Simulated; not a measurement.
## BaZnCO3F2: field gradients at two levels of theory

Cell: a Materials Project structure (computed, not necessarily an observed phase) whose atoms were relaxed with PBE, the cell held.

Space group P6_3/m (No. 176); a = 4.9202, c = 10.1336 Å, γ = 120.00°.

```csv
site,Wyckoff,site symmetry,x,y,z
Ba,2b,-3..,0.0000,0.0000,0.0000
Zn,2c,-6..,0.3333,0.6667,0.2500
C,2d,-6..,0.6667,0.3333,0.2500
O,6h,m..,0.6198,0.7231,0.7500
F,4f,3..,0.6667,0.3333,0.9517
```

One atom of each set is listed.

First run. Method: Kohn–Sham DFT, PBE, plane waves and PAW, scalar-relativistic, 420 eV cutoff, Γ-centred 5×5×3 k-points, Fermi–Dirac smearing 0.02 eV.

```json
{"site": "Ba", "V_zz (10²¹ V/m²)": "4.65", "η": "0.00"}
{"site": "Zn", "V_zz (10²¹ V/m²)": "-1.94", "η": "0.00"}
{"site": "C", "V_zz (10²¹ V/m²)": "2.48", "η": "0.00"}
{"site": "O", "V_zz (10²¹ V/m²)": "11.48", "η": "0.55"}
{"site": "F", "V_zz (10²¹ V/m²)": "4.81", "η": "0.00"}
```

Second run. The same atoms and settings, except that the functional is r2SCAN and the cutoff is 500 eV.

(1) Given the first result, estimate the second.

Answers

(1) 

| site | V_zz | η | change of V_zz |
| --- | --- | --- | --- |
| Ba | 4.70 | 0.00 | +0.05 |
| Zn | -1.87 | 0.00 | +0.07 |
| C | 3.01 | 0.00 | +0.53 |
| O | 11.94 | 0.56 | +0.46 |
| F | 4.70 | 0.00 | -0.11 |

The largest change of V_zz is on C, from 2.48 to 3.01. In per cent, |V_zz| changes by +1 on Ba, -4 on Zn, +21 on C, +4 on O, -2 on F (all sites that start above 0.5).

Without spin–orbit coupling (the program notes it for Ba) the gradients can shift by some per cent, and by up to a factor of two, as the program warns.
For the second run: At this cell the principal stresses reach 5 GPa in size with r2SCAN, which can matter for small gradients. The largest force is 0.4 eV/Å, so the atoms aren't at the calculated equilibrium and relaxing them would move these values. With these PAW files V_zz is typically within 2 to 3 % of all-electron values, but misses above 10 % occur on Zn.

Timing: of two timed runs behind this (inputs of 16 atoms), the shorter took 31 s of wall time and the longer 38 s, on one thread of Arm Neoverse V2. Launch command: `dft run input.yaml --threads 1 --pin off --max-ram 2560MiB --backend cpu --events-out ev --progress --plain --runs-dir out`. The hosts were shared, and the program was a development build.
